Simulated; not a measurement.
# Zn2SeS: a relaxation

The task: find the equilibrium cell of Zn2SeS.

Computed with an electronic-structure code (DFT PBEsol, scalar-relativistic, plane waves, PAW, unless a step's input says otherwise).

## 1. The system as given

Symmetry: R3m, No. 160, trigonal system. Conventional cell: a = 3.907 Å, b = 3.907 Å, c = 19.151 Å, α = 90.00°, β = 90.00°, γ = 120.00°. Zn (site symmetry 3m) is surrounded by 1 S at 2.33 Å and 3 Se at 2.42 Å. Zn (site symmetry 3m) has 3 S at 2.37 Å and 1 Se at 2.45 Å in its first shell of neighbours. Around Se (site symmetry 3m) lie 4 Zn at 2.42 to 2.45 Å. S (site symmetry 3m) is surrounded by 4 Zn at 2.33 to 2.37 Å.

As a file:

```cif
data_structure
_symmetry_space_group_name_H-M 'R3m:H'
_symmetry_Int_Tables_number 160
_cell_length_a 3.9075
_cell_length_b 3.9075
_cell_length_c 19.1510
_cell_angle_alpha 90.000
_cell_angle_beta 90.000
_cell_angle_gamma 120.000
_cell_volume 253.23
loop_
_atom_site_label
_atom_site_type_symbol
_atom_site_symmetry_multiplicity
_atom_site_Wyckoff_symbol
_atom_site_fract_x
_atom_site_fract_y
_atom_site_fract_z
_atom_site_occupancy
Zn1 Zn 3 a 0.00000 0.00000 0.00374 1
Zn2 Zn 3 a 0.33333 0.66667 0.16304 1
Se1 Se 3 a 0.33333 0.66667 0.29119 1
S1 S 3 a 0.00000 0.00000 0.12535 1
```

The structure comes from the Materials Project (structure only).

## 2. Quick check of gap, pressure and forces

Contents of input.yaml:

```yaml
crystal:
  lattice:
    - [1.9537496344, 1.1279978773, 6.383653157]
    - [-1.9537496344, 1.1279978773, 6.383653157]
    - [0.0, -2.2559957547, 6.383653157]
  atoms:
    - { symbol: Zn, position: [0.00374386, 0.00374386, 0.00374386] }
    - { symbol: Zn, position: [0.49637739, 0.49637739, 0.49637739] }
    - { symbol: Se, position: [0.62452694, 0.62452694, 0.62452694] }
    - { symbol: S, position: [0.12535081, 0.12535081, 0.12535081] }
basis:
  ecutwfc: 420
kpoints:
  mp_grid: { grid: [6, 6, 6] }
hamiltonian:
  xc: pbesol
scf:
  occupations: { method: gaussian, width: 0.1 }
output:
  forces: true
  stress: true
  eigenvalues: true
```

Command:

```bash
$ dft run input.yaml --threads 2 --pin off --max-ram 5120MiB --backend cpu --events-out ev --progress --plain --runs-dir out
```

What it wrote, cut to the lines that bear on the results:

```text
[...]
SCF converged after 8 iterations
Free energy (F): -12873.835571 eV
[...]
E sigma→0 (E₀):  -12873.835571 eV
Fermi energy:    7.125739 eV
[...]
--- Forces (eV/Å), atoms counted from 1 ---
  atom   1  Zn     0.00000000    -0.00000000     0.01722107
  atom   2  Zn     0.00000000     0.00000000    -0.00886523
  atom   3  Se     0.00000000     0.00000000    -0.01869351
  atom   4  S      0.00000000    -0.00000000     0.01035200
[...]
--- Stress (GPa, compression-positive) ---
       -1.147244       0.000000       0.000000
        0.000000      -1.147244       0.000000
       -0.000000       0.000000      -1.160004
  P = ⅓ Tr σ = -1.1515 GPa (-11.515 kbar)
--- Band table (eV; the first three rows and the last of 32) ---
  k-point 0: bands = ["-40.3934", "-40.3887", "-40.3887", "-40.3797", "-40.3797", "-6.9689", "-6.0898", "-0.2557", "-0.2557", "-0.2153", "-0.0595", "-0.0595", "0.1874", "0.1874", "0.2926", "0.2926", "0.4070", "0.9221", "5.2557", "5.2557", "6.2471", "6.4395", "6.4395", "7.8070", "9.1641", [...]
[...]
```

Run time: 3 s. Hardware: 2 threads of AMD EPYC 7B13 (Zen 3), shared host; peak memory 0.43 GiB.

The probe gives pressure -1.2 GPa, largest force 0.02 eV/Å, gap on this mesh 1.37 eV. By this gap the next run takes a mesh of 12×12×12 and a smearing of 0.02 eV.

## 3. The relaxation

Edit input.yaml of step 2 so:

```diff
@@ -13,3 +13,3 @@
 kpoints:
-  mp_grid: { grid: [6, 6, 6] }
+  mp_grid: { grid: [12, 12, 12] }
 hamiltonian:
@@ -17,3 +17,3 @@
 scf:
-  occupations: { method: gaussian, width: 0.1 }
+  occupations: { method: gaussian, width: 0.02 }
 output:
@@ -22 +22,6 @@
   eigenvalues: true
+relax:
+  adjacent_minimum: "off"
+  f_tol: 0.005
+  max_steps: 80
+  cell: { stress_tol: 0.05 }
```

Command:

```bash
$ dft run input.yaml --threads 2 --pin off --max-ram 5120MiB --backend cpu --events-out ev --progress --plain --runs-dir out
```

What it wrote:

```text
Warning: RAYON_NUM_THREADS=2 ignored (pool sized by the plan → 2); use --threads N
basis.fft_grid_basis auto: the FFT boxes are laid along the combinations [[1, 0, -1], [0, 1, -1], [0, 0, 1]] of the cell's own vectors, 3.907, 3.907 and 6.771 Å long. The dense box has 27×27×48 points. Along the cell's own vectors, as sized, it would have 48×48×48, 3.16 times as many. Of the 6 symmetry operations that the crystal satisfies within crystal.symmetry.tolerance (time reversal apart; of a slab, those that keep its plane) the dense box along the cell's own vectors carries 6, and the one as laid loses 4 of those. basis.fft_grid_basis: typed keeps the cell's own vectors: state it where this run's energies or levels are differenced outside the engine with another run's, or held beside a run that keeps those vectors.
Engine: dft, x86_64-unknown-linux-gnu
Pseudopotentials: kind: paw
Pseudopotential: Zn, paw, valence charge 12, recommended cutoff 420 eV (normal), Zn.paw
Pseudopotential: Se, paw, valence charge 16, recommended cutoff 420 eV (normal), Se.paw
Pseudopotential: S, paw, valence charge 6, recommended cutoff 420 eV (normal), S.paw
Functional definition: PBEsol
  exchange = pbesol_x
  correlation = pbesol_c
Crystal: 4 atoms, lattice volume = 84.411 Å³
Basis set: ecut = 420 eV, 1701 PW (Γ), FFT grids on a1−a3, a2−a3, a3, exchange–correlation on 54×54×96 points (8 copies of the dense FFT grid, shifted against one another)
Bands: 28, of which v1, the nominal top of the filled ones, is band 23 counted from 1 (22 counted from 0)
Symmetry: 6 space group operations
Space group: R3m (ITA 160), of the structure as read, at distance tolerance 4.4e-5 Å
k-points: 189 of 1728 (time reversal used)
Non-local potential: Zn, projectors of the file, l = 0: 2, l = 1: 2, l = 2: 3, l = 3: 1
Non-local potential: Se, projectors of the file, l = 0: 2, l = 1: 2, l = 2: 3, l = 3: 1
Non-local potential: S, projectors of the file, l = 0: 2, l = 1: 2, l = 2: 2
PAW form: soft (Blöchl's): semilocal exchange-correlation on the pseudo side does not see the compensation charge
PAW frozen core: Zn, regenerated for the run's functional, and the local potential with it (the file was generated under x = pbe(κ = 0.804, μ = 0.2195149727645171), c = pbe(β = 0.06672455060314922))
PAW frozen core: Se, regenerated for the run's functional, and the local potential with it (the file was generated under x = pbe(κ = 0.804, μ = 0.2195149727645171), c = pbe(β = 0.06672455060314922))
PAW frozen core: S, regenerated for the run's functional, and the local potential with it (the file was generated under x = pbe(κ = 0.804, μ = 0.2195149727645171), c = pbe(β = 0.06672455060314922))
PAW one-centre angular grid: Zn, 590 points (default); XC on 64 Gauss nodes
PAW one-centre angular grid: Se, 590 points (default); XC on 64 Gauss nodes
PAW one-centre angular grid: S, 110 points (default); XC on 64 Gauss nodes
Initial density: superposition of atomic densities (neutral atoms: chi_scale 0, normalization atom), corrected by the library's trained network
Initial wavefunctions: pseudopotential atomic-orbital guess
Functional: x = pbesol(κ = 0.804, μ = 0.12345679012345678), c = pbesol(β = 0.046)
SCF iter   1: F=—  HF=-12873.848455 eV  |F-HF|=—  |Δ(HF+E_count)|=         —  Δρ=4.79e-3  dr2=2.25e-2  ethr=1.77e-3  ⟨swp⟩=6.2  Hψ=25282  notcnv=0
preconditioner: auto → Resta (q_TF=auto, 2.466 Å⁻¹)  ε∞=6.0  [insulator: Δε(μ)=1.351 eV  Ē_g=10.813 eV  σ=0.020 eV  W_gap=1.00  n_scr=22 (ndim 8)  ℏωp=24.2 eV  f_vac=0.070  D(μ)=0.00/eV (n_scr^D=0)  ε∞_Penn≈6.0]
SCF iter   2: F=—  HF=-12873.842038 eV  |F-HF|=—  |Δ(HF+E_count)|=   6.42e-3  Δρ=1.76e-3  dr2=4.80e-3  ethr=4.90e-5  ⟨swp⟩=2.0  Hψ=10425  notcnv=0  defer=189
SCF iter   3: F=—  HF=-12873.841170 eV  |F-HF|=—  |Δ(HF+E_count)|=   8.68e-4  Δρ=1.36e-3  dr2=1.13e-3  ethr=1.04e-5  ⟨swp⟩=2.0  Hψ=9109  notcnv=0  defer=189
SCF iter   4: F=—  HF=-12873.840790 eV  |F-HF|=—  |Δ(HF+E_count)|=   3.80e-4  Δρ=3.89e-4  dr2=1.46e-4  ethr=2.47e-6  ⟨swp⟩=2.0  Hψ=8082  notcnv=0  defer=189
SCF iter   5: F=—  HF=-12873.840850 eV  |F-HF|=—  |Δ(HF+E_count)|=   5.98e-5  Δρ=1.06e-4  dr2=1.49e-5  ethr=3.17e-7  ⟨swp⟩=3.0  Hψ=8433  notcnv=0  defer=189
SCF iter   6: F=—  HF=-12873.840874 eV  |F-HF|=—  |Δ(HF+E_count)|=   2.37e-5  Δρ=4.63e-5  dr2=1.57e-6  ethr=3.23e-8  ⟨swp⟩=2.0  Hψ=8514  notcnv=0  defer=189
SCF iter   7: F=—  HF=-12873.840876 eV  |F-HF|=—  |Δ(HF+E_count)|=   1.92e-6  Δρ=3.92e-5  dr2=7.69e-7  ethr=3.42e-9  ⟨swp⟩=2.0  Hψ=9450  notcnv=0  defer=189
SCF iter   8: F=-12873.840875 eV  HF=-12873.840875 eV  |F-HF|=7.24e-8  |Δ(HF+E_count)|=   3.42e-7  Δρ=8.31e-6  dr2=4.84e-8  ethr=2.17e-10  ⟨swp⟩=7.0  Hψ=26947  notcnv=0
SCF 1 converged in 8 iterations: F = -12873.840875 eV  dr2 = 4.84e-8
relax step   1: F+E_penalty+E_count = -12873.84087539 eV  Δ(F+E_penalty+E_count) = +0.000e0 eV  max|allowed force component| = 1.752e-2 eV/Å  Δτ_max = 0.0000 Å  P = -1.164 GPa  Ω = 84.411 Å³  (8 SCF iters, dr2 threshold 1.00e-7 eV, accepted)
Crystal: 4 atoms, lattice volume = 83.446 Å³
Basis set: ecut = 420 eV, 1665 PW (Γ), FFT grids on a1−a3, a2−a3, a3, exchange–correlation on 54×54×96 points (8 copies of the dense FFT grid, shifted against one another)
Initial density: handed on by an earlier stage of this run
Initial wavefunctions: those handed on with the density
iter 1 solved again at ethr=5.11e-7 eV; its pass at ethr=3.10e-3 eV (dr2=2.35e-4 eV) is discarded
SCF iter   1: F=—  HF=-12873.845986 eV  |F-HF|=—  |Δ(HF+E_count)|=         —  Δρ=4.85e-4  dr2=2.03e-4  ethr=5.11e-7  ⟨swp⟩=2.5  Hψ=26371  notcnv=0
preconditioner: auto → Resta (q_TF=auto, 2.470 Å⁻¹)  ε∞=6.0  [insulator: Δε(μ)=1.408 eV  Ē_g=10.895 eV  σ=0.020 eV  W_gap=1.00  n_scr=22 (ndim 8)  ℏωp=24.4 eV  f_vac=0.053  D(μ)=0.00/eV (n_scr^D=0)  ε∞_Penn≈6.0]
SCF iter   2: F=—  HF=-12873.845960 eV  |F-HF|=—  |Δ(HF+E_count)|=   2.57e-5  Δρ=2.72e-4  dr2=6.56e-5  ethr=4.41e-7  ⟨swp⟩=1.4  Hψ=5386  notcnv=0
SCF iter   3: F=—  HF=-12873.845953 eV  |F-HF|=—  |Δ(HF+E_count)|=   6.69e-6  Δρ=1.05e-4  dr2=7.12e-6  ethr=1.43e-7  ⟨swp⟩=2.4  Hψ=8685  notcnv=0
SCF iter   4: F=—  HF=-12873.845953 eV  |F-HF|=—  |Δ(HF+E_count)|=   1.76e-7  Δρ=5.89e-5  dr2=2.58e-6  ethr=1.55e-8  ⟨swp⟩=2.0  Hψ=8316  notcnv=0
SCF iter   5: F=-12873.845953 eV  HF=-12873.845953 eV  |F-HF|=1.21e-7  |Δ(HF+E_count)|=   1.85e-7  Δρ=1.91e-5  dr2=3.69e-7  ethr=8.70e-10  ⟨swp⟩=3.0  Hψ=22692  notcnv=0
SCF 2 converged in 5 iterations: F = -12873.845953 eV  dr2 = 3.69e-7
relax step   2: F+E_penalty+E_count = -12873.84595311 eV  Δ(F+E_penalty+E_count) = -5.078e-3 eV  max|allowed force component| = 2.168e-2 eV/Å  Δτ_max = 0.0027 Å  P = -0.389 GPa  Ω = 83.446 Å³  energy of the carried Pulay correction = +3.362e-4 eV  (5 SCF iters, dr2 threshold 4.00e-7 eV, accepted)
Crystal: 4 atoms, lattice volume = 82.967 Å³
iter 1 solved again at ethr=2.23e-7 eV; its pass at ethr=3.10e-3 eV (dr2=1.02e-4 eV) is discarded
SCF iter   1: F=—  HF=-12873.846764 eV  |F-HF|=—  |Δ(HF+E_count)|=         —  Δρ=3.31e-4  dr2=9.53e-5  ethr=2.23e-7  ⟨swp⟩=2.1  Hψ=26049  notcnv=0
preconditioner: auto → Resta (q_TF=auto, 2.473 Å⁻¹)  ε∞=6.0  [insulator: Δε(μ)=1.426 eV  Ē_g=10.920 eV  σ=0.020 eV  W_gap=1.00  n_scr=22 (ndim 8)  ℏωp=24.5 eV  f_vac=0.053  D(μ)=0.00/eV (n_scr^D=0)  ε∞_Penn≈6.0]
SCF iter   2: F=—  HF=-12873.846754 eV  |F-HF|=—  |Δ(HF+E_count)|=   1.01e-5  Δρ=1.77e-4  dr2=2.75e-5  ethr=2.07e-7  ⟨swp⟩=1.3  Hψ=5651  notcnv=0
SCF iter   3: F=—  HF=-12873.846751 eV  |F-HF|=—  |Δ(HF+E_count)|=   3.15e-6  Δρ=5.16e-5  dr2=2.60e-6  ethr=5.98e-8  ⟨swp⟩=2.0  Hψ=8309  notcnv=0
SCF iter   4: F=—  HF=-12873.846752 eV  |F-HF|=—  |Δ(HF+E_count)|=   9.84e-7  Δρ=5.33e-5  dr2=1.62e-6  ethr=5.65e-9  ⟨swp⟩=2.0  Hψ=8328  notcnv=0
SCF iter   5: F=-12873.846751 eV  HF=-12873.846751 eV  |F-HF|=1.34e-8  |Δ(HF+E_count)|=   6.73e-7  Δρ=7.18e-6  dr2=5.74e-8  ethr=8.61e-10  ⟨swp⟩=3.0  Hψ=22545  notcnv=0
SCF 3 converged in 5 iterations: F = -12873.846751 eV  dr2 = 5.74e-8
relax step   3: F+E_penalty+E_count = -12873.84675099 eV  Δ(F+E_penalty+E_count) = -7.979e-4 eV  max|allowed force component| = 3.634e-3 eV/Å  Δτ_max = 0.0026 Å  P = +0.013 GPa  Ω = 82.967 Å³  energy of the carried Pulay correction = +5.049e-4 eV  (5 SCF iters, dr2 threshold 3.96e-7 eV, accepted)
Initial wavefunctions: pseudopotential atomic-orbital guess (no wavefunctions were taken with the density)
iter 1 solved again at ethr=7.94e-8 eV; its pass at ethr=3.10e-3 eV (dr2=3.65e-5 eV) is discarded
SCF iter   1: F=—  HF=-12873.846231 eV  |F-HF|=—  |Δ(HF+E_count)|=         —  Δρ=2.52e-5  dr2=1.75e-7  ethr=7.94e-8  ⟨swp⟩=3.0  Hψ=39111  notcnv=0
preconditioner: auto → Resta (q_TF=auto, 2.473 Å⁻¹)  ε∞=6.0  [insulator: Δε(μ)=1.426 eV  Ē_g=10.919 eV  σ=0.020 eV  W_gap=1.00  n_scr=22 (ndim 8)  ℏωp=24.5 eV  f_vac=0.054  D(μ)=0.00/eV (n_scr^D=0)  ε∞_Penn≈6.0]
SCF iter   2: F=—  HF=-12873.846238 eV  |F-HF|=—  |Δ(HF+E_count)|=   7.76e-6  Δρ=3.48e-5  dr2=4.84e-7  ethr=3.81e-10  ⟨swp⟩=2.0  Hψ=9642  notcnv=0
SCF iter   3: F=—  HF=-12873.846238 eV  |F-HF|=—  |Δ(HF+E_count)|=   7.16e-9  Δρ=6.90e-6  dr2=2.01e-8  ethr=3.81e-10  ⟨swp⟩=2.0  Hψ=8316  notcnv=0
SCF iter   4: F=—  HF=-12873.846238 eV  |F-HF|=—  |Δ(HF+E_count)|=   2.40e-8  Δρ=1.40e-6  dr2=2.12e-9  ethr=4.36e-11  ⟨swp⟩=2.0  Hψ=8368  notcnv=0
SCF iter   5: F=—  HF=-12873.846238 eV  |F-HF|=—  |Δ(HF+E_count)|=   3.11e-9  Δρ=9.24e-7  dr2=9.56e-10  ethr=4.61e-12  ⟨swp⟩=2.0  Hψ=9639  notcnv=0
SCF iter   6: F=—  HF=-12873.846238 eV  |F-HF|=—  |Δ(HF+E_count)|=  5.86e-10  Δρ=3.59e-7  dr2=2.22e-10  ethr=2.08e-12  ⟨swp⟩=2.0  Hψ=9639  notcnv=0
SCF iter   7: F=—  HF=-12873.846238 eV  |F-HF|=—  |Δ(HF+E_count)|=  1.75e-10  Δρ=4.54e-7  dr2=1.10e-10  ethr=1.00e-12  ⟨swp⟩=2.0  Hψ=8199  notcnv=0
SCF iter   8: F=-12873.846238 eV  HF=-12873.846238 eV  |F-HF|=3.64e-12  |Δ(HF+E_count)|=  4.91e-11  Δρ=9.98e-8  dr2=4.64e-12  ethr=1.00e-12  ⟨swp⟩=3.6  Hψ=22159  notcnv=0
SCF 4 converged in 8 iterations: F = -12873.846238 eV  dr2 = 4.64e-12
relax step   4: F+E_penalty+E_count = -12873.84623837 eV  Δ(F+E_penalty+E_count) = +5.126e-4 eV  max|allowed force component| = 3.436e-3 eV/Å  Δτ_max = 0.0000 Å  P = +0.013 GPa  Ω = 82.967 Å³  stress off target by 1.57e-2 GPa  SCF on the basis re-selected at this cell (its energy is not comparable with the rows above)  (8 SCF iters)
basis re-selected at this cell: Δ(F+E_penalty+E_count) = +5.126e-4 eV, ΔP = -0.000 GPa vs the last step (what re-selecting the basis moved, of the pressure what is left beyond the Pulay correction that the steps carried, after the strain that the cell walked since its last selection, with what the two solves' SCF thresholds leave and, on support functions, any second-order correction that the steps lacked; it is no measure of the basis error at this ecutwfc). This SCF's stress stands 1.57e-2 GPa from its target on what of the cell is left free (relax.cell.stress_tol is 5.00e-2 GPa) and its largest allowed force component is 3.44e-3 eV/Å (relax.f_tol is 5.00e-3 eV/Å): within both
SCF converged after 8 iterations
Free energy (F): -12873.846238 eV
Harris-Foulkes:  -12873.846238 eV  (|F-HF|=3.64e-12)
Internal energy: -12873.846238 eV  (E = F + TS)
E sigma→0 (E₀):  -12873.846238 eV
Fermi energy:    7.393240 eV
--- Per-component energies (eV) ---
  E_band       = -373.045080
  E_kinetic    = 488.976805
  E_local      = -6617.158639  (includes V_loc(G=0)·N_el)
  E_nonlocal   = 666.390236
  E_hartree    = 2979.449466
  E_xc         = -471.279256
  E_vxc        = -291.142900  (∫ρ·V_xc dr)
  E_paw        = -6033.679089  (= ΣΔE_a)
  E_vpaw       = -579.008192  (= ΣTr[D̂ρ^β])
  E_aug_tail   = -0.001277  (compensation charges beyond the density's cutoff)
  E_ewald      = -3889.209594
  E_core_change = 2.665110  (= ΣΔE_core)
  E_smearing   = -0.000000  (= −TS)
  E_closure    = -0.000000  (closes the sum)
  Σ components = -12873.846238   (vs F -12873.846238, Δ=0.00e0)
--- Forces (eV/Å), atoms counted from 1 ---
  atom   1  Zn     0.00000000    -0.00000000     0.00219659
  atom   2  Zn     0.00000000     0.00000000    -0.00343602
  atom   3  Se     0.00000000     0.00000000    -0.00154071
  atom   4  S      0.00000000    -0.00000000     0.00278016
  max |Σ_I F_I| component: 1.84e-8 eV/Å
--- Stress (GPa, compression-positive) ---
        0.010965       0.000000      -0.000000
        0.000000       0.010965      -0.000000
       -0.000000      -0.000000       0.015745
  P = ⅓ Tr σ = 0.0126 GPa (0.126 kbar)
--- Band table (eV; the first three rows and the last of 189) ---
  k-point 0: bands = ["-40.1900", "-40.1853", "-40.1853", "-40.1765", "-40.1765", "-6.8550", "-5.9459", "-0.0970", "-0.0970", "-0.0502", "0.1173", "0.1173", "0.3692", "0.3692", "0.4817", "0.4817", "0.5972", "1.0379", "5.4603", "5.4603", "6.4743", "6.6802", "6.6802", "8.1060", "9.4410", "12.4692", "12.4692", "12.5337"]
  k-point 1: bands = ["-40.1900", "-40.1853", "-40.1853", "-40.1765", "-40.1764", "-6.8075", "-5.9220", "-0.0980", "-0.0854", "-0.0422", "0.1161", "0.1278", "0.3585", "0.3691", "0.4647", "0.4810", "0.6007", "1.1275", "5.0774", "5.3835", "6.0738", "6.3907", "6.5555", "8.6277", "9.8657", "12.2799", "12.6554", "12.6609"]
  k-point 2: bands = ["-40.1900", "-40.1854", "-40.1853", "-40.1765", "-40.1763", "-6.6708", "-5.8577", "-0.0990", "-0.0534", "-0.0181", "0.1118", "0.1565", "0.3392", "0.3686", "0.4416", "0.4803", "0.6064", "1.3544", "4.2828", "5.0562", "5.1859", "6.1327", "6.2420", "9.4449", "10.5805", "11.9151", "12.4406", "13.1372"]
  k-point 188: bands = ["-40.1900", "-40.1853", "-40.1853", "-40.1765", "-40.1765", "-6.4532", "-6.4307", "-0.0784", "-0.0784", "-0.0414", "0.0435", "0.1212", "0.1212", "0.3494", "0.3494", "0.4725", "0.4725", "3.3308", "3.5874", "5.6250", "5.6250", "6.4292", "6.4292", "9.3094", "9.8524", "12.8659", "12.9540", "12.9540"]
--- Relaxed structure (3 steps of the walk, 3 accepted, 1 SCFs on fresh bases) ---
  F+E_penalty+E_count = -12873.84623837 eV   max|allowed force component| = 3.436e-3 eV/Å   (the final SCF, on the basis selected at the relaxed cell)
  cell:  # Å, volume = 82.9666 Å³
    - [1.9419996876547405, 1.1212140424170525, 6.350596686524169]
    - [-1.9419996876547405, 1.1212140424170525, 6.350596686524169]
    - [8.134197367635398e-34, -2.242428084883847, 6.350596686515388]
  atoms:
    - { symbol: Zn, position: [0.003912209078714942, 0.003912209078714942, 0.003912209078714944] }
    - { symbol: Zn, position: [0.496273746575151, 0.496273746575151, 0.4962737465751511] }
    - { symbol: Se, position: [0.6243506387198797, 0.6243506387198797, 0.6243506387198798] }
    - { symbol: S, position: [0.12546240562625413, 0.12546240562625413, 0.12546240562625416] }
```

Wall time 67 s (2 threads of AMD EPYC 7B13 (Zen 3), shared host); peak memory 0.71 GiB.

Step by step:

| step | energy from step 1 (eV/cell) | largest force component (eV/Å) | pressure (GPa) | volume (Å³) |
| --- | --- | --- | --- | --- |
| 1 | 0.0000 | 0.0175 | -1.16 | 84.41 |
| 2 | -0.0051 | 0.0217 | -0.39 | 83.45 |
| 3 | -0.0059 | 0.0036 | 0.01 | 82.97 |
| 4 | -0.0054 | 0.0034 | 0.01 | 82.97 |

Step 1 is the start. Step 4 repeats the geometry before it on a plane-wave basis chosen anew for that cell, so its energy need not be comparable with the rows above.

Lengths and angles in the start's conventional setting:

|  | before | after | change |
| --- | --- | --- | --- |
| a (Å) | 3.907 | 3.884 | -0.6 % |
| b (Å) | 3.907 | 3.884 | -0.6 % |
| c (Å) | 19.151 | 19.052 | -0.5 % |
| volume (Å³/atom) | 21.10 | 20.74 | -1.7 % |
| shortest distance (Å) | 2.329 | 2.316 | -0.6 % |
| space group (0.01 Å) | R3m | R3m | same |

Forces and stress were held to the start's 6 operations: a distortion of lower symmetry was not tested.

## 4. Results

| quantity | value |
| --- | --- |
| relaxed cell (conventional) | a = 3.884 Å, b = 3.884 Å, c = 19.052 Å, α = 90.00°, β = 90.00°, γ = 120.00° |
| space group (0.01 Å) | R3m (No. 160) |
| volume | 20.74 Å³/atom |
| formation energy (elements from runs with the same settings, not shown) | -0.73 eV/atom |
| gap on the mesh | 1.43 eV |

In words: The cell shrank by 1.7 % in volume on relaxing.

These are semilocal Kohn-Sham gaps, which aren't the measured quantity. Such gaps usually fall short of the measured ones.
